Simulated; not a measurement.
## AlGaAs2: single point with PBE

The system is AlGaAs2.

```
CELL_PARAMETERS angstrom
2.00566 1.15797 6.54588
-2.00566 1.15797 6.54588
0.00000 -2.31594 6.54588
ATOMIC_POSITIONS crystal
As 0.37473 0.37473 0.37473
As 0.87516 0.87516 0.87516
Ga 0.49987 0.49987 0.49987
Al 0.00024 0.00024 0.00024
```

The cell comes from a database or a generator and needn't be the stable form of this composition.

```
Program             : unnamed code
Task                : single point
Functional          : PBE
Potentials or basis : built-in PAW
Cutoff              : 420 eV (not typed: the program's choice for these potentials)
k mesh              : 8 × 8 × 8
Occupations         : fermi-dirac, width 0.05 eV
Spin                : no spin polarisation
```

The pressure is 2.4 GPa and the largest force is 0.043 eV/Å. The band gap on the k mesh is 0.89 eV, direct.

Forces in eV/Å, atoms in the order of the input:
```
As   0.000  0.000 -0.043
As   0.000  0.000  0.039
Ga   0.000  0.000  0.002
Al   0.000  0.000  0.002
```

Levels at points of the mesh, in eV from the valence-band top:
| k point | band 19 | band 20 | band 21 | band 22 | band 23 | band 24 | band 25 | band 26 | band 27 | band 28 |
| --- | --- | --- | --- | --- | --- | --- | --- | --- | --- | --- |
| (0.00, 0.00, 0.00) | -1.00 | -1.00 | -0.02 | 0.00 | 0.00 | 0.89 | 1.91 | 4.00 | 4.00 | 4.00 |
| (0.00, 0.00, -0.50) | -5.23 | -3.05 | -2.86 | -1.86 | -1.77 | 2.29 | 2.47 | 4.87 | 4.99 | 6.06 |
| (0.00, -0.50, -0.50) | -5.70 | -2.41 | -2.40 | -0.98 | -0.98 | 1.29 | 1.49 | 2.19 | 4.64 | 4.67 |
| (-0.50, -0.50, -0.50) | -3.43 | -0.73 | -0.73 | -0.44 | -0.44 | 1.64 | 2.35 | 4.65 | 4.65 | 4.82 |

Wall time 9.8 s on 2 threads of Arm Neoverse V2 (shared host), peak memory 0.43 GiB.

A k mesh can miss the band edges. As with any semilocal functional, this PBE gap is likely too small.
